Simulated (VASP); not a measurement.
# Hg (I4_1/amd) in VASP: notebook, part 2 of 2

VASP 6.6.1. Earlier steps stand in the parts before.

**4. Single point, PBEsol (Hg -> Au on all its sites, cell and atoms relaxed)**

INCAR

```
SYSTEM = Au
  ALGO = Fast
  EDIFF = 1E-6
  ENCUT = 520
  GGA = PS
  ISIF = 2
  ISMEAR = 0
  LASPH = .True.
  LCHARG = .False.
  LREAL = .False.
  LWAVE = .False.
  NBANDS = 18
  NELM = 100
  PREC = Accurate
  SIGMA = 0.1
```

KPOINTS

```
k-points
0
Gamma
  18 18 18
  0 0 0
```

POSCAR

```
Au
1.0
   -2.6229679460      2.6229679460      1.3525957143
    2.6229679460     -2.6229679460      1.3525957143
    2.6229679460      2.6229679460     -1.3525957143
Au
2
Direct
    0.7500000000      0.2500000000      0.5000000000
    0.0000000000      0.0000000000      0.0000000000
```

Potentials or basis: VASP PAW PBE potentials, release 64 (Au).

Command:

```sh
cat potpaw_PBE.64/Au/POTCAR > POTCAR
mpirun -np 1 vasp_std > vasp.out
```

OUTCAR:

```text
SYSTEM = Au
   EDIFF = 1E-6
   ENCUT = 520
   GGA = PS
   ISIF = 2
   ISMEAR = 0
   LASPH = .True.
   LREAL = .False.
   NELM = 100
   PREC = Accurate

 ion  position               nearest neighbor table
   1  0.750  0.250  0.500-   2 2.71   2 2.71   2 2.71   2 2.71   2 3.32   2 3.32   2 3.32   2 3.32

   2  0.000  0.000  0.000-   1 2.71   1 2.71   1 2.71   1 2.71   1 3.32   1 3.32   1 3.32   1 3.32

  LATTYP: Found a body centered tetragonal cell.
 ALAT       =     5.2459358920
 C/A-ratio  =     0.5156737490

  Lattice vectors:

 A1 = (  -2.6229679460,   2.6229679460,   1.3525957143)
 A2 = (   2.6229679460,  -2.6229679460,   1.3525957143)
 A3 = (   2.6229679460,   2.6229679460,  -1.3525957143)

Analysis of symmetry for initial positions (statically):
=====================================================================
 Subroutine PRICEL returns:
 Original cell was already a primitive cell.

 Routine SETGRP: Setting up the symmetry group for a
 body centered tetragonal supercell.

 Subroutine GETGRP returns: Found 16 space group operations
 (whereof  8 operations were pure point group operations)
 out of a pool of 16 trial point group operations.

The static configuration has the point symmetry D_2d.
 The point group associated with its full space group is D_4h.

Analysis of symmetry for dynamics (positions and initial velocities):
=====================================================================
 Subroutine PRICEL returns:
 Original cell was already a primitive cell.

 Routine SETGRP: Setting up the symmetry group for a
 body centered tetragonal supercell.

 Subroutine GETGRP returns: Found 16 space group operations
 (whereof  8 operations were pure point group operations)
 out of a pool of 16 trial point group operations.

The dynamic configuration has the point symmetry D_2d.
 The point group associated with its full space group is D_4h.

 Subroutine INISYM returns: Found 16 space group operations
 (whereof  8 operations are pure point group operations),
 and found     1 'primitive' translations

----------------------------------------------------------------------------------------

                                     Primitive cell

  volume of cell :      37.2232

  direct lattice vectors                    reciprocal lattice vectors
    -2.622967946  2.622967946  1.352595714     0.000000000  0.190623755  0.369659607
     2.622967946 -2.622967946  1.352595714     0.190623755  0.000000000  0.369659607
     2.622967946  2.622967946 -1.352595714     0.190623755  0.190623755  0.000000000

  length of vectors
     3.948346091  3.948346091  3.948346091     0.415915425  0.415915425  0.269582700

  position of ions in fractional coordinates (direct lattice)
     0.750000000  0.250000000  0.500000000
     0.000000000  0.000000000  0.000000000

  ion indices of the primitive-cell ions
   primitive index   ion index
                 1           1
                 2           2

----------------------------------------------------------------------------------------

 KPOINTS: k-points

Automatic generation of k-mesh.
 Grid dimensions read from file:
 generate k-points for:   18   18   18

 Generating k-lattice:

  Cartesian coordinates                     Fractional coordinates (reciprocal lattice)
     0.000000000  0.010590209  0.020536645     0.055555556 -0.000000000  0.000000000
     0.010590209  0.000000000  0.020536645    -0.000000000  0.055555556  0.000000000
     0.010590209  0.010590209  0.000000000     0.000000000  0.000000000  0.055555556

  Length of vectors
     0.023106413  0.023106413  0.014976817

  Shift w.r.t. Gamma in fractional coordinates (k-lattice)
     0.000000000  0.000000000  0.000000000

 Subroutine IBZKPT returns following result:
 ===========================================

 Found    480 irreducible k-points:

 Following reciprocal coordinates:
            Coordinates               Weight
  0.000000  0.000000  0.000000      1.000000
  0.055556 -0.000000  0.000000      8.000000
  0.111111 -0.000000  0.000000      8.000000
  0.166667 -0.000000  0.000000      8.000000
  0.222222  0.000000  0.000000      8.000000
  0.277778 -0.000000  0.000000      8.000000
[... 16 lines left out ...]
 -0.277778  0.055556 -0.000000     16.000000
 -0.222222  0.055556  0.000000     16.000000
 [... further k-points ...]
   k-points           NKPTS =    480   k-points in BZ     NKDIM =    480   number of bands    NBANDS=     18
   number of dos      NEDOS =    301   number of ions     NIONS =      2
   total plane-waves  NPLWV =  27000
   dimension x,y,z NGX =    30 NGY =   30 NGZ =   30
   dimension x,y,z NGXF=    60 NGYF=   60 NGZF=   60
   ions per type =               2
   NGX,Y,Z   is equivalent  to a cutoff of  12.63, 12.63, 12.63 a.u.
   NGXF,Y,Z  is equivalent  to a cutoff of  25.26, 25.26, 25.26 a.u.
 SYSTEM =  Au
   PREC   = accura    normal or accurate (medium, high low for compatibility)
   ISTART =      0    job   : 0-new  1-cont  2-samecut
   ICHARG =      2    charge: 1-file 2-atom 10-const
   ISPIN  =      1    spin polarized calculation?
   LNONCOLLINEAR =      F non collinear calculations
   LSORBIT =      F    spin-orbit coupling
   LASPH  =      T    aspherical Exc in radial PAW
   ENCUT  =  520.0 eV  38.22 Ry    6.18 a.u.   7.34  7.34  7.34*2*pi/ulx,y,z
   NELM   =    100;   NELMIN=  2; NELMDL= -5     # of ELM steps
   EDIFF  = 0.1E-05   stopping-criterion for ELM
   LREAL  =      F    real-space projection
   EDIFFG = 0.1E-04   stopping-criterion for IOM
   NSW    =      0    number of steps for IOM
   IBRION =     -1    ionic relax: 0-MD 1-quasi-New 2-CG
   NFREE  =      0    steps in history (QN), initial steepest desc. (CG)
   ISIF   =      2    stress and relaxation
   ISYM   =      2    0-nonsym 1-usesym 2-fastsym
   POTIM  = 0.5000    time-step for ionic-motion
   TEBEG  =    0.0;   TEEND  =   0.0 temperature during run
   PSTRESS=    0.0 pullay stress
   NELECT =      22.0000    total number of electrons
   NUPDOWN=      -1.0000    fix difference up-down
   EMIN   =  10.00;   EMAX   =-10.00  energy-range for DOS
   EFERMI =   0.00;   METHOD = LEGACY
   ISMEAR =     0;   SIGMA  =   0.10  broadening in eV -4-tet -1-fermi 0-gaus
   EFERMI_NEDOS =   21; number of points for ismear=-14 and -15
   IALGO  =     68    algorithm
   IMIX   =      4    mixing-type and parameters
     AMIX     =   0.40;   BMIX     =  1.00
     AMIX_MAG =   1.60;   BMIX_MAG =  1.00
  volume/ion in A,a.u.               =      18.61       125.60
  Fermi-wavevector in a.u.,A,eV,Ry     =   1.373866  2.596230 25.681106  1.887508
  Thomas-Fermi vector in A             =   2.499344
   LORBIT       =      0    0 simple, 1 ext, 2 COOP (PROOUT), +10 PAW based schemes
   GGA     = PS    functional components
   LHFCALC =     F    Hartree Fock is set to
   AEXX    =    0.0000 exact exchange contribution
   IVDW    =     0    specifies the selected vdW correction
   LEPSILON=     F    determine dielectric tensor
   LRPA    =     F    only Hartree local field effects (RPA)
 non-spin polarized calculation
 RMM-DIIS sequential band-by-band and
 Gauss-broadening in eV      SIGMA  =   0.10
  energy-cutoff  :      520.00
  volume of cell :       37.22
 maximum number of plane-waves:      1029
 NGX is ok and might be reduce to    30
   NGX = 15   NGY = 15   NGZ = 15

 number of electron      21.9999999 magnetization

 Free energy of the ion-electron system (eV)
  ---------------------------------------------------
  ext. energy  EPLUGINS =         0.00000000
  ---------------------------------------------------
  free energy    TOTEN  =        -7.45132921 eV

  energy without entropy =       -7.44805017  energy(sigma->0) =       -7.44968969

 E-fermi :   7.7069     XC(G=0): -12.2927

 val. band max:        7.7043900640   @ k =   0.3333   0.1111   0.0556
 cond. band min:       7.7354761469   @ k =  -0.1667  -0.2778   0.1667
 fundamental gap:      0.0310860829
 Fermi energy:         7.7069065640

 k-point     1 :       0.0000    0.0000    0.0000
  band No.  band energies     occupation
      1      -1.1618      2.00000
      2       1.5433      2.00000
      3       1.7777      2.00000
      4       1.7901      2.00000
      5       2.2874      2.00000
      6       5.1858      2.00000
[... 10 lines left out ...]
     17      22.1474      0.00000
     18      27.3898      0.00000
[... 466 lines left out ...]
      2       1.9726      2.00000
      3       2.0106      2.00000
      4       2.6216      2.00000
      5       2.8283      2.00000
      6       4.1089      2.00000
[... 10 lines left out ...]
     17      21.8332      0.00000
     18      23.5898      0.00000

 [... further k-points ...]

------------------------ aborting loop because EDIFF is reached ----------------------------------------

  FORCE on cell =-STRESS in cart. coord.  units (eV):
  Direction    XX          YY          ZZ          XY          YZ          ZX
  --------------------------------------------------------------------------------------
  -------------------------------------------------------------------------------------
  Total       -0.0528658     -0.0528658     -0.0499464      0.0000000      0.0000000      0.0000000
  in kB       -2.2754696     -2.2754696     -2.1498149      0.0000000      0.0000000      0.0000000
  external PRESSURE =      -2.2335847 kB  Pullay stress =       0.0000000 kB

 VOLUME and BASIS-vectors are now :
 -----------------------------------------------------------------------------
  energy-cutoff  :      520.00
  volume of cell :       37.22
      direct lattice vectors                 reciprocal lattice vectors
    -2.622967946  2.622967946  1.352595714     0.000000000  0.190623755  0.369659607
     2.622967946 -2.622967946  1.352595714     0.190623755  0.000000000  0.369659607
     2.622967946  2.622967946 -1.352595714     0.190623755  0.190623755  0.000000000

 POSITION                                       TOTAL-FORCE (eV/Angst)
 -----------------------------------------------------------------------------------
      0.00000      2.62297      0.67630         0.000000     -0.000000     -0.000000
      0.00000      0.00000      0.00000        -0.000000      0.000000      0.000000
 -----------------------------------------------------------------------------------
    total drift:                                0.000000     -0.000000      0.000000

  FREE ENERGIE OF THE ION-ELECTRON SYSTEM (eV)
  ---------------------------------------------------
  free  energy   TOTEN  =        -7.4513292121 eV

  energy  without entropy=       -7.4480501742  energy(sigma->0) =       -7.44968969
```

Wall time 4.7 min (1 thread of Intel Xeon Platinum 8488C (Sapphire Rapids), shared host); peak memory 0.38 GiB.

Results:

```
Free energy            : -7.4513 eV
Pressure               : -0.2 GPa
Band gap on the k mesh : none (metal or under the smearing width)
```

Caveat: the PAW data sets were made with another functional, which shifts forces and pressure a little. The run has no spin-orbit coupling, so splittings on Au are missing.

**5. Single point, PBEsol**

This run uses another cell than the first one, of 27.00 Å³/atom, 1.084 times its volume.

INCAR

```
SYSTEM = Hg
PREC     = Accurate       ! precision mode
ENCUT    = 520            ! plane-wave cutoff, eV
EDIFF    = 1E-7           ! SCF threshold, eV
ISMEAR   = 0              ! smearing method
SIGMA    = 0.1            ! smearing width, eV
LREAL    = .False.        ! projectors in reciprocal space
LASPH    = .True.         ! aspherical terms in the spheres
NELM     = 100            ! most SCF steps
ALGO     = Normal         ! electronic algorithm
ISIF     = 2              ! what is computed and relaxed
LWAVE    = .False.        ! write WAVECAR
LCHARG   = .False.        ! write CHGCAR
GGA      = PS             ! functional
NBANDS   = 19             ! bands
```

KPOINTS

```
regular mesh
0
Gamma
  6 6 6
  0 0 0
```

POSCAR

```
Hg
1.0
   -2.9297541400      2.9297541400      1.5725525500
    2.9297541400     -2.9297541400      1.5725525500
    2.9297541400      2.9297541400     -1.5725525500
Hg
2
Direct
    0.7500000000      0.2500000000      0.5000000000
    0.0000000000      0.0000000000      0.0000000000
```

Potentials or basis: VASP PAW PBE potentials, release 64 (Hg).

Command:

```sh
cat potpaw_PBE.64/Hg/POTCAR > POTCAR
mpirun -np 1 vasp_std > vasp.out
```

It took 22 s on 1 thread of Intel Xeon Platinum 8488C (Sapphire Rapids), shared host; peak memory 0.21 GiB.

It converged, with:

```
Free energy            : -1.0954 eV
Pressure               : -2.6 GPa
Band gap on the k mesh : none (metal or under the smearing width)
```

Stress tensor (GPa, compression positive):
```
-2.71  0.00  0.00
 0.00 -2.71  0.00
 0.00  0.00 -2.35
```

Levels at points of the mesh, in eV from the Fermi level:
```tsv
k point	band 10	band 11	band 12	band 13	band 14	band 15
(0.00, 0.00, 0.00)	-5.94	-5.52	1.05	1.75	1.75	7.50
(0.50, 0.00, 0.00)	-5.76	-2.34	-1.80	2.16	2.27	3.12
(0.50, 0.50, 0.00)	-6.09	-5.37	-5.37	5.42	5.42	5.91
(0.50, 0.50, 0.50)	-6.28	-2.74	-2.74	-1.71	-1.71	10.19
```

Caveat: the k mesh is coarse (spacing up to 0.38 Å⁻¹), so the values aren't converged; the PAW data sets were made with another functional, which shifts forces and pressure a little. The run has no spin-orbit coupling, so splittings on Hg are missing.

**6. Overview**

| potentials or basis | cell | k mesh | mesh quality | gap on the mesh (eV) | pressure (GPa) |
| --- | --- | --- | --- | --- | --- |
| VASP PAW PBE potentials, release 64 (Cd) | Hg -> Cd on all its sites, cell and atoms relaxed | 16 × 16 × 16 | not flagged | none | 0.3 |
| VASP PAW PBE potentials, release 64 (Hg) | I4_1/amd, 24.89 Å³/atom | 16 × 16 × 16 | not flagged | none | 0.4 |
| VASP PAW PBE potentials, release 64 (Au) | Hg -> Au on all its sites, cell and atoms relaxed | 18 × 18 × 18 | not flagged | none | -0.2 |
| VASP PAW PBE potentials, release 64 (Hg) | I4_1/amd, 27.0 Å³/atom | 6 × 6 × 6 | coarse | none | -2.6 |

Alike in all rows: task single point; level PBEsol; no spin polarisation; cutoff (eV) 520; smearing gaussian 0.1 eV.

Caveats: some runs use coarse meshes; the PAW data sets were made with another functional, which shifts forces and pressure a little.

Absolute energies hang on the potentials; compare differences alone.
